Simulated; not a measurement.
AlAs under changes of volume

One of the cells (22.675 Å³/atom); the others are scaled copies at fixed shape and fractional positions:

```
CELL_PARAMETERS angstrom
0.00000 2.83040 2.83040
2.83040 0.00000 2.83040
2.83040 2.83040 0.00000
ATOMIC_POSITIONS crystal
As 0.75000 0.75000 0.75000
Al 0.00000 0.00000 0.00000
```

```yaml
Program: an electronic-structure code
Functional: HSE03
Potentials_or_basis: built-in PAW
Cutoff: "420 eV (not typed: the program's choice for these potentials)"
k_mesh: 4 × 4 × 4
Occupations: fermi-dirac, width 0.05 eV
Spin: no spin polarisation
```

```tsv
volume (Å³/atom)	energy over the lowest point (meV/atom)	pressure (GPa)	gap on the mesh (eV)
21.314	36.35	7.0	1.81
21.768	19.40	5.0	1.85
22.221	8.01	3.1	1.89
22.675	1.71	1.4	1.92
23.128	0.00	-0.1	1.95
23.582	?	?	?
24.035	8.52	-2.8	2.01
```

Task: What does the run at 23.582 Å³/atom give?

Result: Energy over the lowest point 2.39 meV/atom; pressure -1.5 GPa; gap on the mesh 1.98 eV.

Worked out: A Birch-Murnaghan fit of order 3 (a polynomial in V^(-2/3)) to the other rows has its minimum at 23.08 Å³/atom with B0 = V·E''(V) = 75 GPa and B' = 4.1. It gives 2.39 meV/atom at 23.582 Å³/atom, against the run's 2.39, and -dE/dV = -1.5 GPa, against -1.5. A straight line through the other rows of the gap, of slope 1.65 eV per unit of ln V, gives 1.98 eV, against the run's 1.98.

Energies are extrapolated to zero smearing.

Caveats: all runs use coarse meshes; the PAW data sets come from PBE, with cores solved anew for the run's functional, which leaves a small shift of forces and pressure; the thresholds are loose for stress.

A mesh can miss the band edges. Spin-orbit coupling on As is left out.

Run times: 7 timed runs behind this (HSE03 single point; inputs of 2 atoms) took 7 to 7.3 s of wall time each (median 7.2 s), on 2 threads of Arm Neoverse V1. Launch command: `dft run input.yaml --threads 2 --pin off --max-ram 5632MiB --backend cpu --events-out ev --progress --plain --runs-dir out`. The hosts were shared, so the times are rough. The program was a development build.
